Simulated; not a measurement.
## Relaxing Mg₁₇Al₁₂

Level of theory: DFT PBE, scalar-relativistic, plane waves, PAW.

The start is a database structure of Mg₁₇Al₁₂, space group I-43m (No. 217).

The final relaxation ran on this input, with the default PAW datasets:

```yaml
crystal:
  lattice:
    - [-5.21823297, 5.21823297, 5.21823297]
    - [5.21823297, -5.21823297, 5.21823297]
    - [5.21823297, 5.21823297, -5.21823297]
  atoms:
    - { symbol: Mg, position: [0.0, 0.0, 0.0] }
    - { symbol: Mg, position: [0.65402652, 0.0, 0.0] }
    - { symbol: Mg, position: [0.0, 0.65402652, 0.0] }
    - { symbol: Mg, position: [0.0, 0.0, 0.65402652] }
    - { symbol: Mg, position: [0.34597348, 0.34597348, 0.34597348] }
    - { symbol: Mg, position: [0.39759328, 0.68390268, 0.0] }
    - { symbol: Mg, position: [0.7136906, 0.31609732, 0.31609732] }
    - { symbol: Mg, position: [0.39759328, 0.0, 0.68390268] }
    - { symbol: Mg, position: [0.68390268, 0.39759328, 0.0] }
    - { symbol: Mg, position: [0.0, 0.39759328, 0.68390268] }
    - { symbol: Mg, position: [0.31609732, 0.7136906, 0.31609732] }
    - { symbol: Mg, position: [0.31609732, 0.31609732, 0.7136906] }
    - { symbol: Mg, position: [0.0, 0.68390268, 0.39759328] }
    - { symbol: Mg, position: [0.68390268, 0.0, 0.39759328] }
    - { symbol: Mg, position: [0.60240672, 0.60240672, 0.2863094] }
    - { symbol: Mg, position: [0.2863094, 0.60240672, 0.60240672] }
    - { symbol: Mg, position: [0.60240672, 0.2863094, 0.60240672] }
    - { symbol: Al, position: [0.36674665, 0.18571754, 0.0] }
    - { symbol: Al, position: [0.18102911, 0.81428246, 0.81428246] }
    - { symbol: Al, position: [0.36674665, 0.0, 0.18571754] }
    - { symbol: Al, position: [0.18571754, 0.36674665, 0.0] }
    - { symbol: Al, position: [0.0, 0.36674665, 0.18571754] }
    - { symbol: Al, position: [0.81428246, 0.18102911, 0.81428246] }
    - { symbol: Al, position: [0.81428246, 0.81428246, 0.18102911] }
    - { symbol: Al, position: [0.0, 0.18571754, 0.36674665] }
    - { symbol: Al, position: [0.18571754, 0.0, 0.36674665] }
    - { symbol: Al, position: [0.63325335, 0.63325335, 0.81897089] }
    - { symbol: Al, position: [0.81897089, 0.63325335, 0.63325335] }
    - { symbol: Al, position: [0.63325335, 0.81897089, 0.63325335] }
basis:
  ecutwfc: 420
kpoints:
  mp_grid: { grid: [6, 6, 6] }
hamiltonian:
  xc: pbe
scf:
  occupations: { method: gaussian, width: 0.1 }
output:
  forces: true
  stress: true
  eigenvalues: true
relax:
  adjacent_minimum: "off"
  f_tol: 0.01
  max_steps: 80
  cell: { stress_tol: 0.05 }
```

Launched as:

```bash
dft run input.yaml --threads 4 --pin off --max-ram 10240MiB --backend cpu --events-out ev --progress --plain --runs-dir out
```

It took 2.2 min on 4 threads of Intel(R) Xeon(R) Platinum 8259CL CPU @ 2.50GHz (Skylake/Cascade Lake) (shared host), peak memory 2.2 GiB.

The program printed at the end:

```
SCF converged after 5 iterations
Free energy (F): -39155.326154 eV
Harris-Foulkes:  -39155.326154 eV  (|F-HF|=2.91e-11)
Internal energy: -39155.267634 eV  (E = F + TS)
E sigma→0 (E₀):  -39155.296894 eV
Entropy (-TS):   -0.058520 eV (-2.018 meV/atom)
Fermi energy:    6.510137 eV
--- Per-component energies (eV) ---
  E_band       = -5862.893973
  E_kinetic    = 1538.782351
  E_local      = -29285.196727  (includes V_loc(G=0)·N_el)
  E_nonlocal   = 1752.117583
  E_hartree    = 10811.046742
  E_xc         = -957.319819
  E_vxc        = -967.291734  (∫ρ·V_xc dr)
  E_paw        = -10580.772694  (= ΣΔE_a)
  E_vpaw       = -523.399301  (= ΣTr[D̂ρ^β])
  E_aug_tail   = -0.000079  (compensation charges beyond the density's cutoff)
  E_ewald      = -12433.924990
  E_smearing   = -0.058520  (= −TS)
  E_closure    = 0.000000  (closes the sum)
  Σ components = -39155.326154   (vs F -39155.326154, Δ=0.00e0)
--- Forces (eV/Å), atoms counted from 1 ---
  atom   1  Mg     0.00000000     0.00000000     0.00000000
  atom   2  Mg    -0.00278760     0.00278760     0.00278760
  atom   3  Mg     0.00278760    -0.00278760     0.00278760
  atom   4  Mg     0.00278760     0.00278760    -0.00278760
  atom   5  Mg    -0.00278760    -0.00278760    -0.00278760
  atom   6  Mg    -0.00049101     0.00049101     0.00172883
  atom   7  Mg    -0.00172883     0.00049101     0.00049101
  atom   8  Mg    -0.00049101     0.00172883     0.00049101
  atom   9  Mg     0.00049101    -0.00049101     0.00172883
  atom  10  Mg     0.00172883    -0.00049101     0.00049101
  atom  11  Mg     0.00049101    -0.00172883     0.00049101
  atom  12  Mg     0.00049101     0.00049101    -0.00172883
  atom  13  Mg     0.00172883     0.00049101    -0.00049101
  atom  14  Mg     0.00049101     0.00172883    -0.00049101
  atom  15  Mg    -0.00049101    -0.00049101    -0.00172883
  atom  16  Mg    -0.00172883    -0.00049101    -0.00049101
  atom  17  Mg    -0.00049101    -0.00172883    -0.00049101
  atom  18  Al     0.00002006    -0.00002006     0.00020475
  atom  19  Al    -0.00020475    -0.00002006    -0.00002006
  atom  20  Al     0.00002006     0.00020475    -0.00002006
  atom  21  Al    -0.00002006     0.00002006     0.00020475
  atom  22  Al     0.00020475     0.00002006    -0.00002006
  atom  23  Al    -0.00002006    -0.00020475    -0.00002006
  atom  24  Al    -0.00002006    -0.00002006    -0.00020475
  atom  25  Al     0.00020475    -0.00002006     0.00002006
  atom  26  Al    -0.00002006     0.00020475     0.00002006
  atom  27  Al     0.00002006     0.00002006    -0.00020475
  atom  28  Al    -0.00020475     0.00002006     0.00002006
  atom  29  Al     0.00002006    -0.00020475     0.00002006
  max |Σ_I F_I| component: 7.39e-17 eV/Å
--- Stress (GPa, compression-positive) ---
       -0.007039       0.000000       0.000000
        0.000000      -0.007039       0.000000
        0.000000       0.000000      -0.007039
  P = ⅓ Tr σ = -0.0070 GPa (-0.070 kbar)
--- Relaxed structure (3 steps of the walk, 3 accepted, 1 SCFs on fresh bases) ---
  F+E_penalty+E_count = -39155.32615412 eV   max|allowed force component| = 2.788e-3 eV/Å   (the final SCF, on the basis selected at the relaxed cell)
  cell:  # Å, volume = 584.1808 Å³
    - [-5.266181, 5.266181, 5.266181]
    - [5.266181, -5.266181, 5.266181]
    - [5.266181, 5.266181, -5.266181]
  atoms:
    - { symbol: Mg, position: [0.000000, 0.000000, 0.000000] }
    - { symbol: Mg, position: [0.655072, 0.0, 0.0] }
    - { symbol: Mg, position: [0.0, 0.655072, 0.0] }
    - { symbol: Mg, position: [0.0, 0.0, 0.655072] }
    - { symbol: Mg, position: [0.344928, 0.344928, 0.344928] }
    - { symbol: Mg, position: [0.397742, 0.683959, 0.0] }
    - { symbol: Mg, position: [0.713784, 0.316041, 0.316041] }
    - { symbol: Mg, position: [0.397742, 0.0, 0.683959] }
    - { symbol: Mg, position: [0.683959, 0.397742, 0.0] }
    - { symbol: Mg, position: [0.0, 0.397742, 0.683959] }
    - { symbol: Mg, position: [0.316041, 0.713784, 0.316041] }
    - { symbol: Mg, position: [0.316041, 0.316041, 0.713784] }
    - { symbol: Mg, position: [0.0, 0.683959, 0.397742] }
    - { symbol: Mg, position: [0.683959, 0.0, 0.397742] }
    - { symbol: Mg, position: [0.602258, 0.602258, 0.286216] }
    - { symbol: Mg, position: [0.286216, 0.602258, 0.602258] }
    - { symbol: Mg, position: [0.602258, 0.286216, 0.602258] }
    - { symbol: Al, position: [0.367033, 0.185659, 0.0] }
    - { symbol: Al, position: [0.181374, 0.814341, 0.814341] }
    - { symbol: Al, position: [0.367033, 0.0, 0.185659] }
    - { symbol: Al, position: [0.185659, 0.367033, 0.0] }
    - { symbol: Al, position: [0.0, 0.367033, 0.185659] }
    - { symbol: Al, position: [0.814341, 0.181374, 0.814341] }
    - { symbol: Al, position: [0.814341, 0.814341, 0.181374] }
    - { symbol: Al, position: [0.0, 0.185659, 0.367033] }
    - { symbol: Al, position: [0.185659, 0.0, 0.367033] }
    - { symbol: Al, position: [0.632967, 0.632967, 0.818626] }
    - { symbol: Al, position: [0.818626, 0.632967, 0.632967] }
    - { symbol: Al, position: [0.632967, 0.818626, 0.632967] }
```

Total energies depend on the potentials used, so only differences within one code and one set of settings carry meaning.

The result has space group I-43m (No. 217). Around Mg on Wyckoff site a (1 atom of the primitive cell) lie 4 Mg at 3.15 Å and 12 Al at 3.21 Å; around Mg on Wyckoff site c (4 atoms of the primitive cell) lie 4 Mg at 3.05–3.15 Å, 6 Al at 3.10 Å, 3 Mg at 3.55 Å and 3 Al at 3.57 Å; around Mg on Wyckoff site g (12 atoms of the primitive cell) lie 3 Al at 2.89–2.98 Å, 7 Mg at 3.05–3.16 Å, 2 Al at 3.17 Å and 1 Mg at 3.55 Å; around Al lie 3 Al at 2.70–2.77 Å and 8 Mg at 2.89–3.21 Å (next Mg at 3.57 Å).

Against the elements it lies at -0.02 eV/atom. Formation energies are uncorrected and refer to the elements' standard structures at the same level.

The k mesh leaves about 4 meV/atom of noise in metals.

A structure relaxed within its symmetry needn't be a true minimum.